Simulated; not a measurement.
# AgF: a single-point run

The task is a single-point run on AgF. The structure is shown as the input types it.

Program: an electronic-structure code. Level of theory: density functional or hybrid calculation with the settings of its input, plane waves (as first typed). These are calculated values, not measurements.

1 further run of the same task is left out (it didn't finish).

## (1) The starting structure

The structure is cubic, space group Fm-3m (No. 225). Conventional cell: a = 4.885 Å, b = 4.885 Å, c = 4.885 Å, α = 90.00°, β = 90.00°, γ = 90.00°. Ag (site symmetry m-3m) has 6 F at 2.44 Å as nearest neighbours. Around F (site symmetry m-3m) lie 6 Ag at 2.44 Å.

Coordinates:

```
Ag F
1.0
     0.00000    2.44262    2.44262
     2.44262    0.00000    2.44262
     2.44262    2.44262    0.00000
Ag F
1 1
Direct
  0.00000 0.00000 0.00000
  0.50000 0.50000 0.50000
```

## (2) The run

File input.yaml:

```yaml
crystal:
  lattice:
    - [0.0, 2.4426225265, 2.4426225265]
    - [2.4426225265, 0.0, 2.4426225265]
    - [2.4426225265, 2.4426225265, 0.0]
  atoms:
    - { symbol: Ag, position: [0.0, 0.0, 0.0] }
    - { symbol: F, position: [0.5, 0.5, 0.5] }
kpoints:
  mp_grid: { grid: [4, 4, 4] }
hamiltonian:
  xc: hse06
scf:
  occupations: { method: fermi_dirac, width: 0.02 }
  n_extra_bands: 4
  max_iter: 52
output:
  forces: true
  stress: true
  eigenvalues: true
basis:
  ecutwfc: 160
```

Command:

```sh
$ dft run input.yaml --threads 4 --pin off --max-ram 3686MiB --backend cpu --events-out ev --progress --plain --runs-dir out
```

**Question.** How will this run end, and is anything wrong with its input?

This run ends as converged, with warnings (cutoff below recommended, stress exchange threshold loose, stress scf threshold loose). Its log warns: «basis.ecutwfc = 160 eV is below the records' recommended 420 eV ...»

Look at the input: basis.ecutwfc is 160. The cutoff lies far under what these potentials need. The potentials' recommended cutoff is 420 eV.

Run again and compare: delete basis.ecutwfc (the default then holds).

Timing: of two timed runs behind this (inputs of 2 atoms), the shorter took 2 s of wall time and the longer 3.5 s, on 4 threads (processor not recorded). Of these: HSE06 single point, 3.5 s. The program was a development build.
